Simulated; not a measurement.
Crystal: BeSe.

```
CELL_PARAMETERS angstrom
0.00000 2.53500 2.53500
2.53500 0.00000 2.53500
2.53500 2.53500 0.00000
ATOMIC_POSITIONS crystal
Se 0.75000 0.75000 0.75000
Be 0.00000 0.00000 0.00000
```

| Property | Result |
| --- | --- |
| Program | unnamed code |
| Task | relaxation of cell and atoms |
| Functional | revPBE |
| Potentials or basis | all-electron LAPW, scalar-relativistic |
| Basis error allowed | 0.001 eV/atom |
| k mesh | 9 × 9 × 9 |
| Occupations | fermi-dirac, width 0.05 eV |
| Spin | no spin polarisation |

At the start: volume 16.29 Å³/atom.

How do energy, volume and symmetry change on relaxing?

Over 5 steps the energy falls by 29.3 meV/atom and the volume is 17.71 Å³/atom (+8.7 %); space group F-43m (No. 216, to 0.05 Å).

Step by step:
| step | energy change (eV) | largest force (eV/Å) | volume (Å³) |
| --- | --- | --- | --- |
| 1 | 0.0000 | 0.0000 | 32.58 |
| 2 | -0.0550 | 0.0000 | 34.69 |
| 3 | -0.0585 | 0.0000 | 35.35 |
| 4 | -0.0585 | 0.0000 | 35.43 |
| 5 | -0.0585 | 0.0000 | 35.43 |

Final structure:
```yaml
crystal:
  lattice:
    - [0.00000, 2.60679, 2.60679]
    - [2.60679, 0.00000, 2.60679]
    - [2.60679, 2.60679, 0.00000]
  atoms:
    - { symbol: Se, position: [0.75000, 0.75000, 0.75000] }
    - { symbol: Be, position: [0.00000, 0.00000, 0.00000] }
```

The revPBE cell relaxation behind this (2 atoms in its input) took 66 s (wall time) on one thread of AMD EPYC (Zen 3), with a peak memory of 0.28 GiB. Command: `dft run input.yaml --threads 1 --pin off --max-ram 3072MiB --backend cpu --events-out ev --progress --plain --runs-dir out`. The host was shared, so the time is rough. The program was a development build.
